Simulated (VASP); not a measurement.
Write the native input for VASP 6.6.1 that does the following.

```yaml
Task: single point
Functional: PBEsol
Potentials_or_basis: VASP PAW PBE potentials, release 64 (Mn_pv, Ga_d, N)
Cutoff: 450 eV
k_mesh: 3 × 3 × 2
Occupations: gaussian, width 0.03 eV
Spin: collinear spin, ferromagnetic start
Fixed_moment: 2 μB
Hubbard_terms: Mn d U = 3.5 eV
Dq: 0
Further_INCAR_settings: LREAL = Auto; ALGO = Normal; EDIFF = 1e-05
```

The structure of MnGa15N16 (a cell with a defect) lies in POSCAR:

```
MnGa15N16
1.0
    6.3800000000      0.0000000000      0.0000000000
   -3.1900000000      5.5252420762      0.0000000000
    0.0000000000      0.0000000000     10.3780000000
Mn Ga N
1 15 16
Direct
    0.3333333333      0.1666666667      0.0000000000
    0.3333333333      0.1666666667      0.5000000000
    0.3333333333      0.6666666667      0.0000000000
    0.3333333333      0.6666666667      0.5000000000
    0.8333333333      0.1666666667      0.0000000000
    0.8333333333      0.1666666667      0.5000000000
    0.8333333333      0.6666666667      0.0000000000
    0.8333333333      0.6666666667      0.5000000000
    0.1666666667      0.3333333333      0.2500000000
    0.1666666667      0.3333333333      0.7500000000
    0.1666666667      0.8333333333      0.2500000000
    0.1666666667      0.8333333333      0.7500000000
    0.6666666667      0.3333333333      0.2500000000
    0.6666666667      0.3333333333      0.7500000000
    0.6666666667      0.8333333333      0.2500000000
    0.6666666667      0.8333333333      0.7500000000
    0.3333333333      0.1666666667      0.1875000000
    0.3333333333      0.1666666667      0.6875000000
    0.3333333333      0.6666666667      0.1875000000
    0.3333333333      0.6666666667      0.6875000000
    0.8333333333      0.1666666667      0.1875000000
    0.8333333333      0.1666666667      0.6875000000
    0.8333333333      0.6666666667      0.1875000000
    0.8333333333      0.6666666667      0.6875000000
    0.1666666667      0.3333333333      0.4375000000
    0.1666666667      0.3333333333      0.9375000000
    0.1666666667      0.8333333333      0.4375000000
    0.1666666667      0.8333333333      0.9375000000
    0.6666666667      0.3333333333      0.4375000000
    0.6666666667      0.3333333333      0.9375000000
    0.6666666667      0.8333333333      0.4375000000
    0.6666666667      0.8333333333      0.9375000000
```

These files were run (other wordings do the same):

INCAR

```
SYSTEM = MnGa15N16
PREC     = Accurate       ! precision mode
ENCUT    = 450            ! plane-wave cutoff, eV
EDIFF    = 1E-5           ! SCF threshold, eV
ISMEAR   = 0              ! smearing method
SIGMA    = 0.03           ! smearing width, eV
LREAL    = Auto         
LASPH    = .TRUE.         ! aspherical terms in the spheres
NELM     = 120            ! most SCF steps
ALGO     = Normal         ! electronic algorithm
ISIF     = 2              ! what is computed and relaxed
LWAVE    = .FALSE.        ! write WAVECAR
LCHARG   = .FALSE.        ! write CHGCAR
ISPIN    = 2              ! spin polarisation
MAGMOM   = 2 0 0 0 0 0 0 0 0 0 0 0 0 0 0 0 0 0 0 0 0 0 0 0 0 0 0 0 0 0 0 0 ! initial moments
LORBIT   = 11             ! projections on sites
NUPDOWN  = 2              ! fixed moment
LMAXMIX  = 4              ! l up to which the mixer works
LDAU     = .TRUE.         ! DFT+U
LDAUTYPE = 2            
LDAUL    = 2 -1 -1        ! shell
LDAUU    = 3.5 0 0        ! U, eV
LDAUJ    = 0 0 0        
LDAUPRINT= 1            
GGA      = PS             ! functional
KPAR     = 4
```

KPOINTS

```
Automatic mesh
0
G
  3 3 2
  0 0 0
```

Potentials or basis: VASP PAW PBE potentials, release 64 (Mn_pv, Ga_d, N).

The run is started by

```console
$ cat potpaw_PBE.64/Mn_pv/POTCAR potpaw_PBE.64/Ga_d/POTCAR potpaw_PBE.64/N/POTCAR > POTCAR
$ mpirun -np 4 vasp_std > vasp.out
```

It gave:

```yaml
Largest_force: 0.423 eV/Å
Net_moment: 2.00 μB per cell
Site_moments: Mn +2.21; Ga -0.00, +0.01, +0.00; N -0.06, -0.00, -0.05 μB
Valence_electrons_inside_the_program's_atomic_spheres: Mn 11.76; Ga 11.87; N 3.70, 3.72, 3.71
```

Caveat: the k mesh is coarse (spacing up to 0.38 Å⁻¹), so the values aren't converged; the PAW data sets were made with another functional, which shifts forces and pressure a little; the cell's inner coordinates are idealised or old, which leaves forces on the atoms; the total moment is fixed, so each spin has its own Fermi level; only a ferromagnetic start was run, and an antiferromagnetic order may lie lower in energy.

Run time: 12 min on 4 MPI ranks on AMD EPYC 9R45 96-Core Processor (Zen 5), on a shared host, peak memory 0.8 GiB a rank.
